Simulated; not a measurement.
## Generalised stacking fault in ZrS

All numbers below come from DFT PBEsol, scalar-relativistic, plane waves, PAW. Cutoff 420 eV, Γ-centred 19×19×7 k-points, Gaussian smearing of 0.15 eV. No spin polarisation. Energies are free energies at this smearing, counted from the undisturbed cell; pressure is positive in compression.

Zero of the scan (relaxed at this level; it needn't be the usual structure):

```yaml
crystal:
  lattice:
    - [2.58308, -2.58308, 0.00000]
    - [2.58308, 0.00000, -2.58308]
    - [5.16615, 5.16615, 5.16615]
  atoms:
    - { symbol: Zr, position: [0.33333, 0.33333, 0.58332] }
    - { symbol: Zr, position: [0.66667, 0.66667, 0.24998] }
    - { symbol: Zr, position: [0.00000, 0.00000, 0.91665] }
    - { symbol: S, position: [0.66667, 0.66667, 0.74998] }
    - { symbol: S, position: [0.00000, 0.00000, 0.41665] }
    - { symbol: S, position: [0.33333, 0.33333, 0.08332] }
```

The cut lies on the cell's a–b face, a (1 1 1) plane (indices in the standard cell, whose axes needn't be the Cartesian ones shown) of area 11.56 Å², between layers 1.49 Å apart. Vector c is tilted by f times 1·a + 0·b (length 3.653 Å) with the atoms' Cartesian places fixed: one unrelaxed fault a cell. The cell is metallic on the mesh throughout.

| f | γ (mJ/m²) | shear traction, the slope of γ along the slip (GPa) |
| --- | --- | --- |
| 0.0000 | 0 | 0.0 |
| 0.1000 | 399 | 22.5 |
| 0.2000 | ? | ? |
| 0.4000 | 6270 | 54.1 |

By symmetry 0.6000 repeats 0.4000, 0.8000 repeats 0.2000 in energy; the slope of the energy along the path changes sign there.

Question: Give the withheld values.

Answer: γ (mJ/m²) at f = 0.2000: 1700; shear traction, the slope of γ along the slip (GPa) at f = 0.2000: 49.1.

Cost: 4 runs of about 8.6 core-minutes in all, on Intel Xeon 6975P-C (Granite Rapids) (shared hosts).